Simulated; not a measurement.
**CaF2: do energies and stresses tell the same story?**

The calculation used DFT LDA, scalar-relativistic, plane waves, PAW.

Plane waves to 420 eV, a k mesh through Γ of 4×6×4 on the computed 12-atom cell and Gaussian smearing (0.02 eV); no spin polarisation.

Relaxed cell: Pnma, a = 5.796 Å, b = 3.479 Å, c = 6.836 Å, α = 90.00°, β = 90.00°, γ = 90.00°, 12 atoms in the primitive cell. This form isn't the usual stable structure of the compound.

Energies at zero smearing and pressures from the stress tensor, at volumes with shape and atoms relaxed:
| V (Å³/atom) | E − E(first) (meV/atom) | P (GPa) |
| --- | --- | --- |
| 10.107 | 0.00 | 17.54 |
| 10.452 | -31.50 | 11.92 |
| 10.796 | -51.86 | 7.20 |
| 11.141 | -63.02 | 3.26 |
| 11.485 | -66.41 | 0.00 |
| 11.830 | -63.43 | -2.64 |
| 12.174 | -55.49 | -4.69 |
| 12.634 | -39.17 | -6.57 |

Q: Check P = −dE/dV between neighbouring volumes, and get the bulk modulus from the pressures alone.

A: With 1 eV/Å³ = 160.2 GPa:
```
middle V (Å³/atom)  −ΔE/ΔV (GPa) mean P (GPa)
            10.279        14.646        14.733
            10.624         9.468         9.560
            10.969         5.191         5.228
            11.313         1.574         1.626
            11.658        -1.386        -1.325
            12.002        -3.688        -3.668
            12.404        -5.693        -5.631
```

The two differ by 0.09 GPa at most. The mean of two end pressures misses the average over a step by about ΔV² P″/12, up to 0.08 GPa here; with that taken off 0.03 GPa remains, from the finite cutoff, the mesh or the relaxation's tolerance. Around V = 11.485 Å³/atom, the two neighbours give B = −V ΔP/ΔV = 11.485 × 5.90 / 0.689 = 98.4 GPa, against B0 = 95.2 GPa from the Birch–Murnaghan fit of the energies.

Wall time of the runs with 12 atoms in the input, where recorded: LDA cell relaxation, 68 s on 2 threads of virtual AMD Turin (Zen 5); LDA single point, 1.9 min on 2 threads of AMD EPYC (Zen 3); LDA fixed-volume relaxation (7 runs), 1.7 to 2.8 min each on 2 threads of AMD EPYC (Zen 3). Launch command: `dft run input.yaml --threads 2 --pin off --max-ram 5120MiB --backend cpu --events-out ev --progress --plain --runs-dir out`. Each time covers all that its run computed. The hosts were shared, and the program was a development build.
